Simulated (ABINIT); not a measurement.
SiRu:

```
Ru Si
1.0
     2.91612    0.00000    0.00000
     0.00000    2.91612    0.00000
     0.00000    0.00000    2.91612
Ru Si
1 1
Direct
  0.00000 0.00000 0.00000
  0.50000 0.50000 0.50000
```

The cell comes from a database or a generator and needn't be the stable form of this composition.

Base run:

* Program: ABINIT 10.8.3 (patched build)
* Functional: PW91
* Potentials or basis: JTH PAW PBE v2.0
* Cutoff: 490 eV
* k mesh: 9 × 9 × 9
* Occupations: fermi-dirac, width 0.05 eV
* Spin: no spin polarisation

Its results: band gap on the k mesh none (metal or under the smearing width); pressure 6.8 GPa.

Task: After a change of settings the same cell gave: band gap on the k mesh none (metal or under the smearing width); pressure -1.1 GPa. Which change was it?
A. functional from PW91 to SCAN
B. functional from PW91 to revPBE
C. functional from PW91 to PBEsol
D. functional from PW91 to r2SCAN

Result: C.

PBEsol binds more tightly than PW91, so the same cell stands under less pressure.

Caveats: the PAW data sets were made with another functional, which shifts forces and pressure a little.

Run times: 11 timed runs behind this (inputs of 2 atoms) needed 22 s to 2.2 min of wall time each (median 39 s), on one thread of Arm Neoverse V1. For example: PBE single point, 27 s; r2SCAN single point, 2.2 min. Launch command: `abinit run.abi > log 2>&1`. Each time covers all that its run computed. The hosts were shared with other jobs, which can slow a run.
